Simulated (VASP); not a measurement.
# SnSe2 (P-3m1) in VASP: further runs

One crystal, SnSe2, is run at these levels: PBEsol; tasks: Born charges and dielectric tensor, optical spectrum.

All numbers are computed with VASP 6.6.1; they aren't measurements. Logs are shortened: lines on timing, memory, paths and dates and some standing lists are left out, and cuts for length are marked.

## (1) The crystal as given

The structure is trigonal, space group P-3m1 (No. 164). Conventional cell: a = 3.811 Å, b = 3.811 Å, c = 6.136 Å, α = 90.00°, β = 90.00°, γ = 120.00°. Sn (site symmetry -3m) is surrounded by 6 Se at 2.68 Å. Around Se (site symmetry 3m) lie 3 Sn at 2.68 Å.

## (2) Born charges and dielectric tensor, PBEsol

File INCAR:

```
SYSTEM = SnSe2
PREC = Accurate ; ENCUT = 520
EDIFF = 1E-8 ; ISMEAR = 0
SIGMA = 0.02 ; LREAL = .False.
LASPH = .True. ; NELM = 60
ALGO = Normal ; ISIF = 2
LWAVE = .False. ; LCHARG = .False.
GGA = PS ; LEPSILON = .True.
IBRION = 8
```

File KPOINTS:

```
Automatic mesh
0
Gamma
  8 8 5
  0 0 0
```

File POSCAR:

```
SnSe2
1.0
    3.8110000000      0.0000000000      0.0000000000
   -1.9055000000      3.3004228138      0.0000000000
    0.0000000000      0.0000000000      6.1360000000
Sn Se
1 2
Direct
    0.0000000000      0.0000000000      0.0000000000
    0.6666666667      0.3333333333      0.7510000000
    0.3333333333      0.6666666667      0.2490000000
```

Potentials or basis: VASP PAW PBE potentials, release 64 (Sn_d, Se).

Command:

```
$ cat potpaw_PBE.64/Sn_d/POTCAR potpaw_PBE.64/Se/POTCAR > POTCAR
$ mpirun -np 1 vasp_std > vasp.out
```

OUTCAR:

```text
SYSTEM = SnSe2
   PREC = Accurate
   ENCUT = 520
   EDIFF = 1E-8
   ISMEAR = 0
   LREAL = .False.
   LASPH = .True.
   NELM = 60
   ISIF = 2
   GGA = PS
   LEPSILON = .True.
   IBRION = 8

 ion  position               nearest neighbor table
   1  0.000  0.000  0.000-   2 2.68   3 2.68   3 2.68   2 2.68   2 2.68   3 2.68
   2  0.667  0.333  0.751-   1 2.68   1 2.68   1 2.68
   3  0.333  0.667  0.249-   1 2.68   1 2.68   1 2.68

  LATTYP: Found a hexagonal cell.
 ALAT       =     3.8110000000
 C/A-ratio  =     1.6100760955

  Lattice vectors:

 A1 = (   3.8110000000,   0.0000000000,   0.0000000000)
 A2 = (  -1.9055000000,   3.3004228138,   0.0000000000)
 A3 = (   0.0000000000,   0.0000000000,   6.1360000000)

Analysis of symmetry for initial positions (statically):
=====================================================================
 Subroutine PRICEL returns:
 Original cell was already a primitive cell.

 Routine SETGRP: Setting up the symmetry group for a
 hexagonal supercell.

 Subroutine GETGRP returns: Found 12 space group operations
 (whereof 12 operations were pure point group operations)
 out of a pool of 24 trial point group operations.

The static configuration has the point symmetry D_3d.

Analysis of symmetry for dynamics (positions and initial velocities):
=====================================================================
 Subroutine PRICEL returns:
 Original cell was already a primitive cell.

 Routine SETGRP: Setting up the symmetry group for a
 hexagonal supercell.

 Subroutine GETGRP returns: Found 12 space group operations
 (whereof 12 operations were pure point group operations)
 out of a pool of 24 trial point group operations.

The dynamic configuration has the point symmetry D_3d.

 Subroutine INISYM returns: Found 12 space group operations
 (whereof 12 operations are pure point group operations),
[... 741 lines left out ...]
  x     0.00000     0.00000     0.00000     0.00000     0.00000     0.00000
  y     0.00000     0.00000     0.00000     0.00000     0.00000     0.00000
  z     0.00000     0.00000     0.00000     0.00000     0.00000     0.00000

 PIEZOELECTRIC TENSOR (including local field effects)  for field in x, y, z        (C/m^2)
          XX          YY          ZZ          XY          YZ          ZX
  --------------------------------------------------------------------------------
  x     0.00000     0.00000     0.00000     0.00000     0.00000     0.00000
  y     0.00000     0.00000     0.00000     0.00000     0.00000     0.00000
  z     0.00000     0.00000     0.00000     0.00000     0.00000     0.00000

 BORN EFFECTIVE CHARGES (including local field effects) (in |e|, cummulative output)
 ---------------------------------------------------------------------------------
 ion    1
    1     5.14203     0.00000     0.00000
    2     0.00000     5.14203     0.00000
    3     0.00000     0.00000     1.87567
 ion    2
    1    -2.57102     0.00000     0.00000
    2     0.00000    -2.57102     0.00000
    3     0.00000     0.00000    -0.93784
 ion    3
    1    -2.57102     0.00000     0.00000
    2     0.00000    -2.57102     0.00000
    3     0.00000     0.00000    -0.93784

 INTERNAL STRAIN TENSOR FOR ION    3 for displacements in x,y,z  (eV/Angst):
          X           Y           Z          XY          YZ          ZX
  --------------------------------------------------------------------------------
  x     0.00000     0.00000     0.00000     1.40120     0.00000    -6.59344
  y     1.40120    -1.40120    -0.00000     0.00000    -5.42934     0.00000
  z    -7.38702    -7.38702   -14.60672     0.00000     0.00000    -0.00000

 SECOND DERIVATIVES (NOT SYMMETRIZED)
 ------------------------------------
               1X          1Y          1Z          2X          2Y          2Z          3X          3Y          3Z
  1X    -6.484238    0.000000    0.000000    3.242119    0.000000    0.000000    3.242119    0.000000    0.000000
  1Y     0.000000   -6.484238    0.000000    0.000000    3.242119    0.000000    0.000000    3.242119    0.000000
  1Z     0.000000   -0.000000  -16.143222    0.000000   -0.000000    8.071611    0.000000   -0.000000    8.071611
  2X     3.242771    0.000000    0.000000   -4.042758   -0.000000    0.000000    0.799987    0.000000    0.000000
  2Y     0.000000    3.242771   -0.000000    0.000000   -4.042758    0.000000    0.000000    0.799987    0.000000
  2Z     0.000000    0.000000    8.057037    0.000000   -0.000000   -9.249256    0.000000    0.000000    1.192218
  3X     3.242771    0.000000    0.000000    0.799987    0.000000    0.000000   -4.042758   -0.000000    0.000000
  3Y     0.000000    3.242771   -0.000000    0.000000    0.799987    0.000000    0.000000   -4.042758    0.000000
  3Z     0.000000    0.000000    8.057037    0.000000    0.000000    1.192218    0.000000   -0.000000   -9.249256

 Eigenvectors and eigenvalues of the dynamical matrix
 ----------------------------------------------------

   1 f  =    7.627197 THz    47.923094 2PiTHz  254.415918 cm-1    31.543539 meV
             X         Y         Z           dx          dy          dz
      0.000000  0.000000  0.000000    -0.000000    0.000000   -0.755853
      1.905500  1.100141  4.608136    -0.000000    0.000000    0.462972
     -0.000000  2.200282  1.527864     0.000000   -0.000000    0.462972
[... 43 lines left out ...]
   9 f/i=    0.003411 THz     0.021430 2PiTHz    0.113766 cm-1     0.014105 meV
             X         Y         Z           dx          dy          dz
      0.000000  0.000000  0.000000     0.000000    0.000000   -0.654742
      1.905500  1.100141  4.608136     0.000000    0.000000   -0.534469
     -0.000000  2.200282  1.527864     0.000000    0.000000   -0.534469

--------------------------------------------------------------------------------------------------------

 MACROSCOPIC STATIC DIELECTRIC TENSOR IONIC CONTRIBUTION
 ------------------------------------------------------
           9.559900    -0.000000     0.000000
          -0.000000     9.559900    -0.000000
           0.000000    -0.000000     0.511278
 ------------------------------------------------------

 ELASTIC MODULI CONTR FROM IONIC RELAXATION (kBar)
 Direction    XX          YY          ZZ          XY          YZ          ZX
 --------------------------------------------------------------------------------
 XX        -233.8147   -200.1492   -429.0490      0.0000     65.2232     -0.0000
 YY        -200.1492   -233.8147   -429.0490     -0.0000    -65.2232      0.0000
 ZZ        -429.0490   -429.0490   -848.3798     -0.0000      0.0000      0.0000
 XY           0.0000     -0.0000     -0.0000    -16.8327     -0.0000     79.2076
 YZ          65.2232    -65.2232      0.0000     -0.0000   -252.7256      0.0000
 ZX          -0.0000      0.0000      0.0000     79.2076      0.0000   -372.7169
 --------------------------------------------------------------------------------

 PIEZOELECTRIC TENSOR IONIC CONTR  for field in x, y, z        (C/m^2)
          XX          YY          ZZ          XY          YZ          ZX
  --------------------------------------------------------------------------------
  x    -0.00000     0.00000    -0.00000     0.00000     0.00000    -0.00000
  y    -0.00000     0.00000    -0.00000    -0.00000     0.00000     0.00000
  z    -0.00000    -0.00000    -0.00000    -0.00000     0.00000     0.00000
```

OSZICAR:

```text
N       E                     dE             d eps       ncg     rms          rms(c)
DAV:   1     0.195413503315E+03    0.19541E+03   -0.12506E+04  1377   0.174E+03
DAV:   2     0.765330171812E+01   -0.18776E+03   -0.18433E+03  1472   0.402E+02
DAV:   3    -0.125605535823E+02   -0.20214E+02   -0.19583E+02  1716   0.121E+02
DAV:   4    -0.132133933512E+02   -0.65284E+00   -0.65213E+00  1657   0.227E+01
[... 13 lines left out ...]
RMM:   8    -0.981082657513E-01    0.12054E-06    0.94625E-09  2511   0.100E-03    0.157E-04
RMM:   9    -0.981083940522E-01   -0.12830E-06    0.36536E-07  2614   0.474E-04    0.588E-05
RMM:  10    -0.981082651290E-01    0.12892E-06    0.12081E-07  2838   0.230E-04    0.188E-05
RMM:  11    -0.981082622238E-01    0.29052E-08    0.42119E-08  2890   0.168E-04    0.885E-06
 Linear response finished
```

stdout:

```text
POSCAR found type information on POSCAR SnSe
 POSCAR found :  2 types and       3 ions
 scaLAPACK will be used
 -----------------------------------------------------------------------------
|                                                                             |
|                                                                             |
|     You enforced a specific xc type in the INCAR file but a different       |
[... 47 lines left out ...]
 force on displaced ion       2 direction 1 :  -4.043  -0.000   0.000
 Born effective charge ion    2 direction 1 :  -2.613  -0.000  -0.000
 Linear response progress:
 first order change of Fermi-energy   0.60602E+00
 force on displaced ion       2 direction 3 :   0.000  -0.000  -9.249
 Born effective charge ion    2 direction 3 :   0.000  -0.000  -0.950
 Born effective charges drift removed
 Linear response finished
```

Run time: 12 min. Hardware: 1 thread of Intel Xeon 6975P-C (Granite Rapids), shared host; peak memory 0.6 GiB.

What came out:

| Property | Result |
| --- | --- |
| Band gap on the k mesh | 0.73 eV, indirect (least direct gap 1.00 eV) |
| Electronic dielectric tensor (diagonal) | 12.10, 12.10, 9.54 |
| Born charges (mean of the diagonal) | Sn +4.05; Se -2.03 e |
| Highest phonon frequency at Γ, LO-TO splitting left out | 254 cm⁻¹ |

Levels at points of the mesh, in eV from the valence-band top:
```tsv
k point	band 9	band 10	band 11	band 12	band 13	band 14	band 15	band 16	band 17
(0.00, 0.00, 0.00)	-0.71	-0.71	-0.40	-0.40	-0.01	0.99	2.83	4.57	4.57
(0.50, 0.00, 0.00)	-4.53	-2.94	-2.71	-1.24	-0.31	1.09	3.68	5.33	5.42
```

Phonon frequencies in cm⁻¹ (negative: imaginary):
| q point | frequencies |
| --- | --- |
| (0.000, 0.000, 0.000) | 0 0 0 129 129 161 161 190 254 |

Electronic dielectric tensor:
```
12.10  0.00  0.00
 0.00 12.10  0.00
 0.00  0.00  9.54
```

Born effective charge tensors (e):
atom 1, Sn
```
5.14 0.00 0.00
0.00 5.14 0.00
0.00 0.00 1.88
```
atom 2, Se
```
-2.57  0.00  0.00
 0.00 -2.57  0.00
 0.00  0.00 -0.94
```
atom 3, Se
```
-2.57  0.00  0.00
 0.00 -2.57  0.00
 0.00  0.00 -0.94
```

Caveat: spin-orbit coupling is left out, which moves the levels of the heavy elements; an odd mesh through Γ misses points on the zone boundary, where band edges often lie.

(Part 1 of 2 ends here.)
